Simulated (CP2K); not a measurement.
## TlI under changes of volume

One of the cells (36.991 Å³/atom); the others are scaled copies at fixed shape and fractional positions:

```
Tl I
1.0
     4.19800    0.00000    0.00000
     0.00000    4.19800    0.00000
     0.00000    0.00000    4.19800
Tl I
1 1
Direct
  0.00000 0.00000 0.00000
  0.50000 0.50000 0.50000
```

```yaml
Program: CP2K 2026.2
Functional: PBEsol
Potentials_or_basis: POTENTIAL_UZH Tl GTH-PBE-q13, I GTH-PBE-q7; DZVP-MOLOPT-PBE-GTH basis
Density_cutoff: 6123 eV
k_mesh: 6 × 6 × 6
Occupations: fermi-dirac, width 0.1 eV
Spin: no spin polarisation
```

| volume (Å³/atom) | energy over the lowest point (meV/atom) | pressure (GPa) | gap on the mesh (eV) |
| --- | --- | --- | --- |
| 34.772 | 3.16 | 0.9 | 1.10 |
| 35.511 | 0.36 | 0.3 | 1.19 |
| 36.251 | 0.00 | -0.2 | 1.26 |
| 36.991 | 1.78 | -0.6 | 1.33 |
| 37.731 | 5.46 | -1.0 | 1.40 |
| 38.471 | 10.77 | -1.3 | 1.46 |
| 39.211 | ? | ? | ? |

**Question.** What does the run at 39.211 Å³/atom give?

**Answer.** Energy over the lowest point 17.56 meV/atom; pressure -1.6 GPa; gap on the mesh 1.52 eV.

Worked out: A Birch-Murnaghan fit of order 3 (a polynomial in V^(-2/3)) to the other rows has its minimum at 35.99 Å³/atom with B0 = V·E''(V) = 24 GPa and B' = 5.4. It gives 17.53 meV/atom at 39.211 Å³/atom, against the run's 17.56, and -dE/dV = -1.6 GPa, against -1.6. A straight line through the other rows of the gap, of slope 3.54 eV per unit of ln V, extrapolates to 1.53 eV, against the run's 1.52.

Energies are extrapolated to zero smearing.

Caveats: the potentials were made for another functional, which shifts forces and pressure; spin-orbit coupling is left out, which as a rule narrows the gap of such compounds by several tenths of an eV; the basis of atomic orbitals isn't converged, which shifts pressures, moduli and gaps.

A mesh can miss the band edges.

Run times: 7 timed runs behind this (PBEsol single point; inputs of 2 atoms) took 10 to 15 s of wall time each (median 14 s), on 2 threads of Arm Neoverse V2. Launch command: `OMP_NUM_THREADS=2 cp2k.psmp -i tli_eos.inp -o tli_eos.out`. The hosts were shared with other jobs, which can slow a run.
